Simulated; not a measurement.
CsCuO: reading a single point

```yaml
crystal:
  lattice:
    - [-5.11268, 0.00000, 0.00000]
    - [0.00000, -5.14586, 2.96497]
    - [0.00000, 5.14586, 2.96497]
  atoms:
    - { symbol: O, position: [0.75000, 0.13370, 0.86790] }
    - { symbol: O, position: [0.25000, 0.86790, 0.13370] }
    - { symbol: Cs, position: [0.75000, 0.67250, 0.32750] }
    - { symbol: Cs, position: [0.25000, 0.32750, 0.67250] }
    - { symbol: Cu, position: [0.00000, 0.00620, 0.00620] }
    - { symbol: Cu, position: [0.50000, 0.00620, 0.00620] }
```

Method: PBE, with U = 4.5 eV and J = 0.79 eV on Cu d (all-electron-ortho-atomic projectors), collinear spin; PAW, plane waves to 420 eV, 4×4×4 Γ-centred mesh, fermi-dirac occupations (width 0.1 eV), atoms fixed.

The state carries no moments; the state need not be the lowest.

Task: How is the charge shared?

Result: Bader charges in e: Cs +0.79, Cu +0.35, O -1.14. In the mean Cs gives up most and O takes most.

Task: Is there a gap, and of what kind?

Result: The gap is 1.57 eV, indirect or between spins (the least direct gap found is 1.58 eV).

Task: What does the stress say?

Result: The pressure is 0.2 GPa (compression positive), so with the atoms held at these fractions the cell is close to zero pressure. The principal stresses -0.8, -0.3, 1.6 GPa differ, so its shape would change too.

Task: Which atom feels the largest force, and which way?

Result: The largest is on O1 (and as large on other atoms): 0.37 eV/Å, components (0.00, 0.36, 0.06). It makes 44° with the line to a nearest neighbour, Cu5 at 1.87 Å, pointing towards it.

Task: What do density and ELF say about some of the short contacts?

Result: O–Cu at 1.87 Å: least valence density 0.79 e/Å³ and ELF 0.25 there. Cs–O at 2.99 Å: least valence density 0.13 e/Å³ and ELF 0.07 there, a closed-shell (ionic or weak) contact. These are pseudo-fields; inside the PAW spheres they differ from the all-electron ones.

Origin: a database entry at a rescaled volume. Caveats: the input typed no starting moments.

Timing: the run behind this (6 atoms in its input) needed 85 s of wall time on one thread (processor not recorded). The program was a development build.
